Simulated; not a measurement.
Working through a conversion between chain and input file of SrBi2Pd2, space group P2_1/m

Computed with an electronic-structure code, Python API.

Run as a notebook:

In [1]:
```python
import dft
```

In [2]:
```python
srbi2pd2 = (
    dft.Lattice.of([4.9262, 0.0, 0.0], [0.0, 4.8169, 0.0], [-0.3331, 0.0, 10.8018])
    .atom('Sr', [0.2594, 0.75, 0.7628])
    .atom('Sr', [0.7406, 0.25, 0.2372])
    .atom('Bi', [0.2093, 0.75, 0.12])
    .atom('Bi', [0.7907, 0.25, 0.88])
    .atom('Bi', [0.2505, 0.25, 0.5033])
    .atom('Bi', [0.7495, 0.75, 0.4967])
    .atom('Pd', [0.2435, 0.75, 0.3709])
    .atom('Pd', [0.7565, 0.25, 0.6291])
    .atom('Pd', [0.6901, 0.75, 0.9995])
    .atom('Pd', [0.3099, 0.25, 0.0005])
)
```

In [3]:
```python
calc = (
    srbi2pd2.calculation()
    .scf(tolerance=1e-07)  # control of the self-consistency loop
    .functional('PBE')
    .occupations('cold', width=150 * dft.meV)  # the run then minimises F = E - TS
    .kpoints(5, 5, 2)  # finer meshes matter most for metals
    .basis(470)
    .phonons('dfpt', mesh=2)
)
print(calc.to_yaml())
```
```text
crystal:
  lattice:
    - [4.9262, 0.0, 0.0]
    - [0.0, 4.8169, 0.0]
    - [-0.3331, 0.0, 10.8018]
  atoms:
    - { symbol: Sr, position: [0.2594, 0.75, 0.7628] }
    - { symbol: Sr, position: [0.7406, 0.25, 0.2372] }
    - { symbol: Bi, position: [0.2093, 0.75, 0.12] }
    - { symbol: Bi, position: [0.7907, 0.25, 0.88] }
    - { symbol: Bi, position: [0.2505, 0.25, 0.5033] }
    - { symbol: Bi, position: [0.7495, 0.75, 0.4967] }
    - { symbol: Pd, position: [0.2435, 0.75, 0.3709] }
    - { symbol: Pd, position: [0.7565, 0.25, 0.6291] }
    - { symbol: Pd, position: [0.6901, 0.75, 0.9995] }
    - { symbol: Pd, position: [0.3099, 0.25, 0.0005] }
basis:
  ecutwfc: 470.0
kpoints:
  mp_grid:
    grid: [5, 5, 2]
hamiltonian:
  xc: pbe
scf:
  convergence:
    dr2_threshold: 1.0e-07
  occupations:
    method: cold
    width: 0.15
phonons:
  method: dfpt
  qmesh: [2, 2, 2]
```

The input is only written out: it wasn't run, and its settings aren't tested. The structure comes from a database and needn't be a stable phase.

Cost: the run behind this (10 atoms in its input) took 0.4 s on one thread of Intel Xeon Platinum 8559C (Emerald Rapids). The host was shared with other jobs. The program was a development build.
